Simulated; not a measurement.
# CrBr2: the effect of functional

Crystal: CrBr2.

```
Br Cr
1.0
     3.71954   -1.81877    0.00000
     3.71954    1.81877    0.00000
    -0.72197    0.00000    6.42255
Br Cr
2 1
Direct
  0.35423 0.35423 0.76677
  0.64577 0.64577 0.23323
  0.00000 0.00000 0.00000
```

The cell is a database's computed one.

The cell isn't the ideal one: volume scaled by 0.98.

Alike in all runs:

| Property | Result |
| --- | --- |
| Program | unnamed code |
| Task | single point |
| Potentials or basis | all-electron LAPW, scalar-relativistic |
| Cutoff | 254 eV (chosen from the basis error) |
| Basis error allowed | 0.002 eV/atom |
| k mesh | 8 × 8 × 4 |
| Occupations | fermi-dirac, width 0.05 eV |
| Spin | collinear spin, ferromagnetic start |
| Starting moments | [0.0, 0.0, 3.0] μB |

Question: One run gave: gap on the mesh 0.43 eV; pressure -1.7 GPa; largest force 0.27 eV/Å. Which functional did it use?
A. LDA
B. PBEsol
C. r2SCAN

Answer: B.

```tsv
functional	gap on the mesh (eV)	pressure (GPa)	largest force (eV/Å)
LDA	0.28	-3.6	0.45
PBEsol	0.43	-1.7	0.27
r2SCAN	1.12	0.1	0.06
```

Caveats: this functional lacks dispersion, which binds the layers, so the pressure and a relaxed spacing across them are unreliable (some runs).

A k mesh can miss the band edges.

Wall times with 3 atoms in the input: LDA single point, 28 s; PBEsol single point, 33 s; r2SCAN single point, 45 s. They ran on 4 threads of Intel Xeon Platinum 8259CL (Skylake/Cascade Lake). The times give a sense of scale, and aren't a controlled comparison. The hosts were shared, and the program was a development build.
